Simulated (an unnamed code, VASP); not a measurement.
**GaP: VASP beside the unnamed code**

One calculation is typed for both programs; each brings its own data sets. How far apart do they land? The structure shown comes from an earlier run, which isn't shown and may have moved the atoms alone.

Calculated with the unnamed code; plane waves, with VASP 6.6.1 beside it; LDA.

## Step 1: The starting structure

It takes space group F-43m (No. 216, cubic). Conventional cell: a = 5.400 Å, b = 5.400 Å, c = 5.400 Å, α = 90.00°, β = 90.00°, γ = 90.00°. Nearest to Ga lie 4 P at 2.34 Å. Nearest to P lie 4 Ga at 2.34 Å. Farther neighbours are not listed.

## Step 2: unnamed code: elastic constants, LDA, pair 1

The unnamed code runs on its default PAW (the set named soft_2) files.

Elastic constants are differences of stresses under small strains, so they test the stress and the mesh.

input.yaml reads:

```yaml
crystal:
  lattice:
    - [0.0, 2.7001861136, 2.7001861136]
    - [2.7001861136, 0.0, 2.7001861136]
    - [2.7001861136, 2.7001861136, 0.0]
  atoms:
    - { symbol: Ga, position: [0.0, 0.0, 0.0] }
    - { symbol: P, position: [0.25, 0.25, 0.25] }
kpoints:
  mp_grid: { grid: [4, 4, 4] }
hamiltonian:
  xc: lda
scf:
  occupations: { method: gaussian, width: 0.02 }
output:
  forces: true
  stress: true
  eigenvalues: true
elastic:
  mode: relaxed_ion
  stencil: two_point
```

Started as:

```
$ dft run input.yaml --threads 4 --pin off --max-ram 8192MiB --backend cpu --events-out ev --progress --plain --runs-dir out
```

Numbers of over 12 decimals in the logs are rounded to 6 here.

The program printed:

```text
Engine: dft, aarch64-unknown-linux-gnu
Pseudopotentials: kind: paw
Pseudopotential: Ga, paw, valence charge 13, recommended cutoff 420 eV (normal), Ga.paw
Pseudopotential: P, paw, valence charge 5, recommended cutoff 420 eV (normal), P.paw
Functional definition: SPW92
  exchange = slater_x
  correlation = pw_c
Crystal: 2 atoms, lattice volume = 39.374 Å³
Basis set: ecut = 420 eV, 749 PW (Γ)
Bands: 13, of which v1, the nominal top of the filled ones, is band 9 counted from 1 (8 counted from 0)
Symmetry: 24 space group operations
Space group: F-43m (ITA 216), of the structure as read, at distance tolerance 3.4e-5 Å
k-points: 8 of 64 (time reversal used)
Non-local potential: Ga, projectors of the file, l = 0: 2, l = 1: 2, l = 2: 3, l = 3: 1
Non-local potential: P, projectors of the file, l = 0: 2, l = 1: 2, l = 2: 2
PAW form: soft (Blöchl's): semilocal exchange-correlation on the pseudo side does not see the compensation charge
PAW frozen core: Ga, regenerated for the run's functional, and the local potential with it (the file was generated under x = pbe(κ = 0.804, μ = 0.219515), c = pbe(β = 0.066725))
PAW frozen core: P, regenerated for the run's functional, and the local potential with it (the file was generated under x = pbe(κ = 0.804, μ = 0.219515), c = pbe(β = 0.066725))
PAW one-centre angular grid: Ga, 590 points (default); XC on 64 Gauss nodes
PAW one-centre angular grid: P, 110 points (default); XC on 64 Gauss nodes
Initial density: superposition of atomic densities (neutral atoms: chi_scale 0, normalization atom), corrected by the library's trained network
Initial wavefunctions: pseudopotential atomic-orbital guess
Functional: x = slater, c = lda
SCF iter   1: F=—  HF=-4433.614042 eV  |F-HF|=—  |Δ(HF+E_count)|=         —  Δρ=4.47e-3  dr2=6.23e-3  ethr=1.77e-3  ⟨swp⟩=6.2  Hψ=715  notcnv=0
preconditioner: auto → none  [insulator: Δε(μ)=1.382 eV  Ē_g=15.552 eV  σ=0.020 eV  W_gap=1.00  n_scr=14 (ndim 8)  ℏωp=25.1 eV  f_vac=0.010  D(μ)=0.00/eV (n_scr^D=0)  ε∞_Penn≈3.6]
SCF iter   2: F=—  HF=-4433.611026 eV  |F-HF|=—  |Δ(HF+E_count)|=   3.02e-3  Δρ=2.40e-3  dr2=8.91e-4  ethr=3.46e-5  ⟨swp⟩=3.0  Hψ=244  notcnv=0
SCF iter   3: F=—  HF=-4433.610794 eV  |F-HF|=—  |Δ(HF+E_count)|=   2.32e-4  Δρ=6.51e-4  dr2=1.77e-4  ethr=4.95e-6  ⟨swp⟩=2.0  Hψ=203  notcnv=0
SCF iter   4: F=—  HF=-4433.610682 eV  |F-HF|=—  |Δ(HF+E_count)|=   1.12e-4  Δρ=2.04e-4  dr2=7.71e-6  ethr=9.84e-7  ⟨swp⟩=2.0  Hψ=196  notcnv=0
SCF iter   5: F=—  HF=-4433.610682 eV  |F-HF|=—  |Δ(HF+E_count)|=   4.34e-7  Δρ=2.36e-5  dr2=1.73e-7  ethr=4.28e-8  ⟨swp⟩=2.4  Hψ=132  notcnv=0
SCF iter   6: F=—  HF=-4433.610682 eV  |F-HF|=—  |Δ(HF+E_count)|=   5.02e-7  Δρ=5.93e-6  dr2=8.27e-9  ethr=9.60e-10  ⟨swp⟩=2.0  Hψ=173  notcnv=0
SCF iter   7: F=—  HF=-4433.610682 eV  |F-HF|=—  |Δ(HF+E_count)|=   3.64e-9  Δρ=1.05e-6  dr2=1.99e-10  ethr=4.59e-11  ⟨swp⟩=2.0  Hψ=179  notcnv=0
SCF iter   8: F=—  HF=-4433.610682 eV  |F-HF|=—  |Δ(HF+E_count)|=  3.73e-11  Δρ=1.11e-7  dr2=2.94e-12  ethr=1.10e-12  ⟨swp⟩=2.0  Hψ=180  notcnv=0
SCF iter   9: F=-4433.610682 eV  HF=-4433.610682 eV  |F-HF|=1.82e-12  |Δ(HF+E_count)|=    0.00e0  Δρ=1.02e-8  dr2=4.52e-14  ethr=1.00e-12  ⟨swp⟩=3.9  Hψ=479  notcnv=0
SCF 1 converged in 9 iterations: F = -4433.610682 eV  dr2 = 4.52e-14
  greatest PAW one-centre occupation: 0.994 electrons in one spin orbital (limit 2), on the Ga atom at site 0 (counted from 0), in its partial waves of l = 2
Crystal: 2 atoms, lattice volume = 39.295 Å³
Symmetry: 8 space group operations
k-points: 13 of 64 (time reversal used)
Initial density: handed on by an earlier stage of this run
Initial wavefunctions: those handed on with the density
iter 1 solved again at ethr=5.56e-8 eV; its pass at ethr=3.10e-3 eV (dr2=1.00e-5 eV) is discarded
SCF iter   1: F=—  HF=-4433.610629 eV  |F-HF|=—  |Δ(HF+E_count)|=         —  Δρ=1.48e-4  dr2=1.02e-5  ethr=5.56e-8  ⟨swp⟩=2.7  Hψ=1211  notcnv=0
preconditioner: auto → none  [insulator: Δε(μ)=1.382 eV  Ē_g=15.552 eV  σ=0.020 eV  W_gap=1.00  n_scr=14 (ndim 8)  ℏωp=25.1 eV  f_vac=0.007  D(μ)=0.00/eV (n_scr^D=0)  ε∞_Penn≈3.6]
SCF iter   2: F=—  HF=-4433.610626 eV  |F-HF|=—  |Δ(HF+E_count)|=   2.88e-6  Δρ=6.00e-5  dr2=1.16e-6  ethr=5.56e-8  ⟨swp⟩=2.0  Hψ=224  notcnv=0
SCF iter   3: F=—  HF=-4433.610628 eV  |F-HF|=—  |Δ(HF+E_count)|=   1.41e-6  Δρ=2.27e-5  dr2=1.71e-7  ethr=6.45e-9  ⟨swp⟩=2.8  Hψ=288  notcnv=0
SCF iter   4: F=—  HF=-4433.610628 eV  |F-HF|=—  |Δ(HF+E_count)|=   4.94e-8  Δρ=6.31e-6  dr2=7.63e-9  ethr=9.52e-10  ⟨swp⟩=2.0  Hψ=288  notcnv=0
SCF iter   5: F=—  HF=-4433.610628 eV  |F-HF|=—  |Δ(HF+E_count)|=   3.33e-9  Δρ=1.90e-6  dr2=7.06e-10  ethr=4.24e-11  ⟨swp⟩=2.0  Hψ=281  notcnv=0
SCF iter   6: F=—  HF=-4433.610628 eV  |F-HF|=—  |Δ(HF+E_count)|=  9.55e-11  Δρ=2.21e-7  dr2=8.70e-12  ethr=3.92e-12  ⟨swp⟩=2.0  Hψ=196  notcnv=0
[...]
SCF iter   1: F=—  HF=-4433.610666 eV  |F-HF|=—  |Δ(HF+E_count)|=         —  Δρ=3.07e-5  dr2=1.80e-7  ethr=1.01e-8  ⟨swp⟩=6.4  Hψ=1451  notcnv=0
preconditioner: auto → none  [insulator: Δε(μ)=1.393 eV  Ē_g=15.543 eV  σ=0.020 eV  W_gap=1.00  n_scr=14 (ndim 8)  ℏωp=25.1 eV  f_vac=0.007  D(μ)=0.00/eV (n_scr^D=0)  ε∞_Penn≈3.6]
SCF iter   2: F=—  HF=-4433.610665 eV  |F-HF|=—  |Δ(HF+E_count)|=   4.69e-8  Δρ=1.33e-5  dr2=2.68e-8  ethr=1.00e-9  ⟨swp⟩=1.5  Hψ=392  notcnv=0
SCF iter   3: F=—  HF=-4433.610665 eV  |F-HF|=—  |Δ(HF+E_count)|=   4.33e-9  Δρ=2.03e-6  dr2=6.79e-10  ethr=1.49e-10  ⟨swp⟩=1.8  Hψ=329  notcnv=0
SCF iter   4: F=—  HF=-4433.610665 eV  |F-HF|=—  |Δ(HF+E_count)|=  2.00e-11  Δρ=2.24e-7  dr2=9.53e-12  ethr=3.77e-12  ⟨swp⟩=2.6  Hψ=359  notcnv=0
SCF iter   5: F=—  HF=-4433.610665 eV  |F-HF|=—  |Δ(HF+E_count)|=  5.46e-12  Δρ=4.75e-8  dr2=6.86e-13  ethr=5.30e-14 (applied; sched 1.00e-12)  ⟨swp⟩=3.2  Hψ=492  notcnv=0
SCF iter   6: F=-4433.610665 eV  HF=-4433.610665 eV  |F-HF|=9.09e-13  |Δ(HF+E_count)|=  9.09e-13  Δρ=1.52e-8  dr2=7.15e-14  ethr=1.00e-12  ⟨swp⟩=5.0  Hψ=845  notcnv=0
SCF 6 converged in 6 iterations: F = -4433.610665 eV  dr2 = 7.15e-14
relax step   3: F+E_penalty+E_count = -4433.61066548 eV  Δ(F+E_penalty+E_count) = -1.994e-6 eV  max|allowed force component| = 1.159e-8 eV/Å  Δτ_max = 0.0003 Å  (6 SCF iters, accepted)
[...]
relax step   1: F+E_penalty+E_count = -4433.61065444 eV  Δ(F+E_penalty+E_count) = +0.000e0 eV  max|allowed force component| = 1.524e-2 eV/Å  Δτ_max = 0.0000 Å  (9 SCF iters, accepted)
[...]
relax step   2: F+E_penalty+E_count = -4433.61066548 eV  Δ(F+E_penalty+E_count) = -1.104e-5 eV  max|allowed force component| = 6.114e-9 eV/Å  Δτ_max = 0.0007 Å  (7 SCF iters, accepted)
iter 1 solved again at ethr=1.00e-12 eV; its pass at ethr=3.10e-3 eV (dr2=3.80e-13 eV) is discarded
SCF iter   1: F=—  HF=-4433.610665 eV  |F-HF|=—  |Δ(HF+E_count)|=         —  Δρ=1.13e-8  dr2=2.87e-14  ethr=1.00e-12  ⟨swp⟩=2.8  Hψ=1585  notcnv=0
SCF iter   2: F=-4433.610665 eV  HF=-4433.610665 eV  |F-HF|=0.00e0  |Δ(HF+E_count)|=  1.82e-12  Δρ=5.27e-9  dr2=5.24e-15  ethr=1.00e-12  ⟨swp⟩=4.8  Hψ=827  notcnv=0
SCF 10 converged in 2 iterations: F = -4433.610665 eV  dr2 = 5.24e-15
SCF converged after 9 iterations
Free energy (F): -4433.610682 eV
Harris-Foulkes:  -4433.610682 eV  (|F-HF|=1.82e-12)
Internal energy: -4433.610682 eV  (E = F + TS)
E sigma→0 (E₀):  -4433.610682 eV
Fermi energy:    7.944975 eV
--- Per-component energies (eV) ---
  E_band       = -58.897704
  E_kinetic    = 188.010042
  E_local      = -2188.044008  (includes V_loc(G=0)·N_el)
  E_nonlocal   = 462.308369
  E_hartree    = 1010.892189
  E_xc         = -130.580937
  E_vxc        = -120.266550  (∫ρ·V_xc dr)
  E_paw        = -2453.212763  (= ΣΔE_a)
  E_vpaw       = -422.689812  (= ΣTr[D̂ρ^β])
  E_aug_tail   = -0.000122  (compensation charges beyond the density's cutoff)
  E_ewald      = -1324.829283
  E_core_change = 1.845831  (= ΣΔE_core)
  E_smearing   = -0.000000  (= −TS)
  E_closure    = 0.000000  (closes the sum)
  Σ components = -4433.610682   (vs F -4433.610682, Δ=0.00e0)
--- Forces (eV/Å), atoms counted from 1 ---
  atom   1  Ga     0.00000000    -0.00000000     0.00000000
  atom   2  P     -0.00000000     0.00000000     0.00000000
  max |Σ_I F_I| component: 1.85e-16 eV/Å
--- Stress (GPa, compression-positive) ---
       -0.006951       0.000000      -0.000000
       -0.000000      -0.006951       0.000000
        0.000000       0.000000      -0.006951
  P = ⅓ Tr σ = -0.0070 GPa (-0.070 kbar)
--- Band table (eV; the first three rows and the last of 8) ---
  k-point 0: bands = [... 5 lower, -5.4991, 7.2441, 7.2441, 7.2441, 9.0679, 10.9888, 10.9888, 10.9888]
  k-point 1: bands = [... 5 lower, -4.6925, 3.2294, 6.5402, 6.5402, 9.3028, 11.8742, 11.8742, 13.5503]
  k-point 2: bands = [... 5 lower, -3.3180, 0.3426, 6.0659, 6.0659, 8.8038, 11.8277, 11.8277, 15.3041]
  k-point 7: bands = [... 5 lower, -2.2481, 0.4504, 3.4712, 3.6117, 11.8169, 12.1112, 13.2093, 13.2518]
--- Elastic constants: 2 strain directions × 2 members + reference (group order 24) ---
  dense FFT box of the reference and of every strained cell: 27×27×27
  strains applied: 11, 23; error gains: componentwise 1.00 (the most a stress slope's error grows in a printed constant), spectral 1.73 (1 for all six strains in a standard setting)
  C = ∂σ_k/∂η_j (tension-positive GPa; Voigt order 11 22 33 23 13 12):
       142.727     64.198     64.198      0.000      0.000     -0.000
        64.198    142.727     64.198      0.000     -0.000     -0.000
        64.198     64.198    142.727      0.000      0.000     -0.000
        -0.000      0.000      0.000     70.283      0.000     -0.000
        -0.000     -0.000      0.000     -0.000     70.283      0.000
         0.000     -0.000      0.000     -0.000      0.000     70.283
  reference stress σ⁰ (GPa):      0.007      0.007      0.007     -0.000      0.000      0.000
  C* (energy form; C + prestress term) asymmetry max|C*_kj − C*_jk| = 2.842e-14 GPa — a small one proves nothing (zero by symmetry where the batch's group is 432, −43m or m−3m); a large one is finite-difference/SCF noise where every solve meets its electron count
  moduli (Voigt/Reuss/Hill, GPa): K = 90.37/90.37/90.37   G = 57.88/53.41/55.64   E = 138.50   ν = 0.245
  mechanically stable: yes (min eigenvalue of sym C = 70.28 GPa)
  strain η (Voigt 11):  stress-route row diagonal C_11 = 142.73 GPa, energy-path curvature d²(F+E_count+ΔE)/dδ²/Ω₀ = 142.69 GPa
         δ    σ_11 (GPa)             F (eV)   n_scf  n_hpsi   n_pw
    -2.000e-3      -0.2785       -4433.6106278       8    3463    778   relax 0 steps, max|allowed force component| 1.04e-17 eV/Å
     2.000e-3       0.2924       -4433.6106264       5    2843    778   relax 0 steps, max|allowed force component| 0.00e0 eV/Å
  strain η (Voigt 23):  stress-route row diagonal C_44 = 70.28 GPa, energy-path curvature d²(F+E_count+ΔE)/dδ²/Ω₀ = 70.65 GPa
         δ    σ_23 (GPa)             F (eV)   n_scf  n_hpsi   n_pw
    -2.000e-3      -0.1406       -4433.6106655       2    2611    778   relax 3 steps, max|allowed force component| 1.16e-8 eV/Å
     2.000e-3       0.1406       -4433.6106655       2    2613    778   relax 2 steps, max|allowed force component| 6.11e-9 eV/Å
```

It took 4.9 s on 4 threads of Arm Neoverse N1, shared host; peak memory 0.31 GiB.

Reading the cycles: dr2 is the Hartree energy of the density residual (eV), the measure of convergence; HF is the Harris–Foulkes estimate of the energy, which meets the free energy F at convergence.

(Part 1 of 3 ends here.)

[Lines on the potential files, build, host, timing and source positions are cut from VASP's logs without a mark.]

[Logs are printed without paths, hosts, clocks, repeated set-up lines and the standing remarks that a program may print on its own settings, such as how far it seeks lower states.]

[Hosts, paths, dates, database ids (printed as entryN), source tags and the programs' standing remarks are cut or masked in the printed files.]

[VASP runs that did not converge can be left out without a line of their own.]
